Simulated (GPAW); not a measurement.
The system is Sb.

```
Sb
1.0
     3.35453    0.00000    0.00000
    -1.67727    2.90511    0.00000
     0.00000    0.00000    5.47016
Sb
2
Direct
  0.66667 0.33333 0.75000
  0.33333 0.66667 0.25000
```

This isn't the form of Sb at room conditions, which is rhombohedral.

| Quantity | Value |
| --- | --- |
| Program | GPAW 26.7.0 |
| Task | relaxation of cell and atoms |
| Functional | PBEsol |
| Dispersion | D4 |
| Potentials or basis | PAW data sets generated in the run's folder for this functional |
| Cutoff | 600 eV |
| Basis | pw |
| k mesh | 7 × 7 × 4 |
| Occupations | fermi-dirac, width 0.05 eV |
| Spin | no spin polarisation |

At the start: pressure -3.5 GPa; volume 26.65 Å³/atom.

Question: Where does the relaxation end?

Answer: Over 7 steps the energy falls by 17.8 meV/atom and the volume is 25.26 Å³/atom (-5.2 %); space group P6_3/mmc (No. 194, to 0.05 Å).

Step by step:
| step | energy change (eV) | largest force (eV/Å) | pressure (GPa) | volume (Å³) |
| --- | --- | --- | --- | --- |
| 1 | 0.0000 | 0.0000 | -3.55 | 53.31 |
| 2 | -0.0138 | 0.0000 | -2.80 | 52.64 |
| 3 | -0.0351 | 0.0000 | 0.29 | 50.29 |
| 4 | -0.0353 | 0.0000 | 0.04 | 50.46 |
| 5 | -0.0354 | 0.0000 | -0.03 | 50.51 |
| 6 | -0.0356 | 0.0000 | -0.09 | 50.54 |
| 7 | -0.0356 | 0.0000 | -0.04 | 50.51 |

Final structure:
```
Sb
1.0
     3.30973    0.00000    0.00000
    -1.65487    2.86631    0.00000
     0.00000    0.00000    5.32444
Sb
2
Direct
  0.66667 0.33333 0.75000
  0.33333 0.66667 0.25000
```

Caveat: the real-space grid changes only in steps as the cell moves; pairwise dispersion overbinds metals, which lowers pressure and volume.

The PBEsol+D4 cell relaxation behind this (2 atoms in its input) took 1.8 min of wall time on one thread of Arm Neoverse V1. The host was shared with other jobs.
